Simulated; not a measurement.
**How the vibrations of YSe change with volume**

Computed with DFT LDA, scalar-relativistic, plane waves, PAW. Settings: 420 eV plane-wave cutoff, Γ-centred 12×12×12 mesh, Fermi-Dirac smearing of 0.15 eV. No spin polarisation. Phonons by linear response, acoustic sum rule imposed.

Equilibrium structure at this level:
```
CELL_PARAMETERS angstrom
0.00000 2.82230 2.82230
2.82230 0.00000 2.82230
2.82230 2.82230 0.00000
ATOMIC_POSITIONS crystal
Y 0.00000 0.00000 0.00000
Se 0.50000 0.50000 0.50000
```

In a metal, frequencies depend on the k mesh and the smearing, soft modes most. Spin polarisation was left out, and a magnetic state may lie lower.

Cells at 0.98 and 1.02 times the equilibrium volume were relaxed in shape and atoms as far as symmetry leaves them free; γ = −d ln ν / d ln V, modes matched by rank.

Question: Give the optical frequencies at Γ (cm⁻¹) at the three volumes and the mode Grüneisen parameters.

Answer:
```csv
0.98 V,V,1.02 V,γ,degeneracy
226,218,210,1.92,3
```

Question: What pressures hold the two strained cells, and what bulk modulus follows?

Answer: 1.95 GPa at 0.98 V and -1.75 GPa at 1.02 V, so B = −dP/d ln V ≈ 93 GPa.

Wall time of the runs, where recorded: LDA single point (2 runs, 2 atoms), 7.4 to 7.5 s each; LDA cell relaxation (2 atoms), 28 s; LDA phonon run (3 runs), 77 to 79 s each. They ran on one thread of Arm Neoverse N1. The times give a sense of scale, and aren't a controlled comparison. The hosts were shared, and the program was a development build.
